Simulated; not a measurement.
## Lattice vibrations of YRh at Γ at 15 GPa

Theory: DFT PBEsol, scalar-relativistic, plane waves, PAW. Settings: 420 eV plane-wave cutoff, Γ-centred 12×12×12 mesh, Fermi-Dirac smearing of 0.15 eV. No spin polarisation. Phonons by linear response, acoustic sum rule imposed.

The cell, relaxed at 15 GPa:
```
CELL_PARAMETERS angstrom
3.27319 0.00000 0.00000
0.00000 3.27319 0.00000
0.00000 0.00000 3.27319
ATOMIC_POSITIONS crystal
Y 0.50000 0.50000 0.50000
Rh 0.00000 0.00000 0.00000
```

In a metal, frequencies and elastic constants depend on the k mesh and the smearing, soft modes and shear constants most. Other phases may be more stable at this pressure.

Optical modes at Γ; i marks an imaginary frequency:
```
frequency (meV) degeneracy
           21.9           3
```

All 3 optical modes at Γ are real: no displacement of atoms at fixed cell lowers the energy to second order. Strains and modes at other wave vectors aren't tested by this run.

Cost: 1 run of about 0.47 core-minutes, on Arm Neoverse V2 (shared hosts).